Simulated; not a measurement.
A plane-wave DFT run (scalar-relativistic PAW potentials unless the input names others): input and command.

```yaml
crystal:
  lattice:
    - [3.2752015765, -0.0277323955, 0.0291703866]
    - [-0.0277323955, 3.2430615923, -0.00782341]
    - [0.0291703866, -0.00782341, 3.2586018311]
  atoms:
    - { symbol: K, position: [0.0015566163, -0.0034604472, -0.0008218528] }
    - { symbol: F, position: [0.4984433837, 0.5034604472, 0.5008218528] }
basis:
  ecutwfc: 420
kpoints:
  mp_grid: { grid: [8, 8, 8] }
hamiltonian:
  xc: pbe
  hubbard: { sites: [{ species: F, l: f, u_eff: 4.0 }] }
scf:
  occupations: { method: gaussian, width: 0.05 }
  max_iter: 60
output:
  forces: true
  eigenvalues: true
  stress: true
```

```bash
dft run input.yaml --threads 4 --pin off --max-ram 5120MiB --backend cpu --events-out ev --progress --plain --runs-dir out
```

Problem. What will the program do with this input?

Solution. The program refuses it, because of a U on a shell that isn't there (hamiltonian.hubbard: not typed → {"sites": [{"species": "F", "l": "f", "u_eff": 4.0}]}). Without that key it is accepted.

Abridged log:
```
Error: inconsistent input (hamiltonian.hubbard.sites[].l, hamiltonian.hubbard.sites[].shell): the file of F doesn't list 4f, and it can't be added: PBE doesn't bind the shell 4f of the free atom, whose level lies at +1.15 eV. Type an atom or ion with it (hamiltonian.pseudopotentials.projection_atoms), take another file or name another shell
```